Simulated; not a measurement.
Debugging a calculation of SiO₂

Someone meant to compute SiO₂ with PBE, plane waves and PAW and wrote this input.

```yaml
crystal:
  lattice:
    - [5.0605222284, 0.0, 0.0]
    - [-2.5302611142, 4.3825408062, 0.0]
    - [0.0, 0.0, 5.54135331]
  atoms:
    - { symbol: Si, position: [0.0, 0.5, 0.3333333333] }
    - { symbol: Si, position: [0.5, 0.5, 0.6666666667] }
    - { symbol: Si, position: [0.5, 0.0, 0.0] }
    - { symbol: O, position: [0.58278926, 0.79139463, 0.8333333333] }
    - { symbol: O, position: [0.79139463, 0.58278926, 0.5] }
    - { symbol: O, position: [0.79139463, 0.20860537, 0.1666666667] }
    - { symbol: O, position: [0.41721074, 0.20860537, 0.8333333333] }
    - { symbol: O, position: [0.20860537, 0.41721074, 0.5] }
    - { symbol: O, position: [0.20860537, 0.79139463, 0.1666666667] }
basis:
  ecutwfc: 420
kpoints:
  mp_grid: { grid: [6, 6, 4] }
hamiltonian:
  xc: pbe
  hubbard: { sites: [{ species: Fe, l: d, u_eff: 4.0 }] }
scf:
  occupations: { method: gaussian, width: 0.02 }
output:
  forces: true
  stress: true
  eigenvalues: true
```

Command:

```bash
dft run input.yaml --threads 2 --pin off --max-ram 5120MiB --backend cpu --events-out ev --progress --plain --runs-dir out
```

Output, shortened:

```text
Error: inconsistent input (hamiltonian.hubbard.sites[].species, crystal.atoms): hamiltonian.hubbard: Fe is not a species of this cell
```

**Question.** Name the fault and the cure.

**Answer.** The fault is a Hubbard U on a species that isn't in the cell. The entry names no atom of the cell. The cure is the entry removed.

Mended input, as a difference:

```diff
 hamiltonian:
-  hubbard: { sites: [{ species: Fe, l: d, u_eff: 4.0 }] }
```

With the mended input the run converges and gives a pressure of 4.98 GPa, a largest force of 0.248 eV/Å, a gap on the mesh of 5.72 eV.

Time of the mended run: 2.2 s on 2 threads of Intel(R) Xeon(R) 6975P-C (Granite Rapids), on a shared host, peak memory 0.41 GiB.

This form isn't the usual stable structure of the compound.